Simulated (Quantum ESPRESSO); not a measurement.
**CaH2O2 (Portlandite): equation of state with PBEsol**

The system is CaH2O2 (Portlandite).

```
Ca O H
1.0
     3.58900    0.00000    0.00000
    -1.79450    3.10817    0.00000
     0.00000    0.00000    4.91100
Ca O H
1 2 2
Direct
  0.00000 0.00000 0.00000
  0.66667 0.33333 0.23410
  0.33333 0.66667 0.76590
  0.66667 0.33333 0.42850
  0.33333 0.66667 0.57150
```

```json
{"Program": "Quantum ESPRESSO 7.5", "Task": "equation of state", "Functional": "PBEsol", "Potentials or basis": "GBRV 1.5 PBEsol", "Cutoff": "612 eV", "Density cutoff": "4898 eV", "k mesh": "9 × 9 × 6", "Occupations": "fermi-dirac, width 0.05 eV", "Spin": "no spin polarisation"}
```

```yaml
Equilibrium_volume: 11.13 Å³/atom
Bulk_modulus_at_fixed_shape_and_positions: 90 GPa
Pressure_derivative_of_the_bulk_modulus: 4.0
```

Energy against volume, from the lowest point:
| volume (Å³/atom) | energy (meV/atom) |
| --- | --- |
| 10.299 | 19.77 |
| 10.518 | 10.31 |
| 10.738 | 4.05 |
| 10.957 | 0.71 |
| 11.176 | 0.00 |
| 11.395 | 1.67 |
| 11.614 | 5.50 |

All runs of the series together: 2.6 min on 2 threads of Intel(R) Xeon(R) Platinum 8259CL CPU @ 2.50GHz (Skylake/Cascade Lake), with other jobs on the host.

Caveat: the cell was scaled at fixed shape and fractional positions, which overstates the stiffness of a crystal with free parameters, most of all of layers and chains.
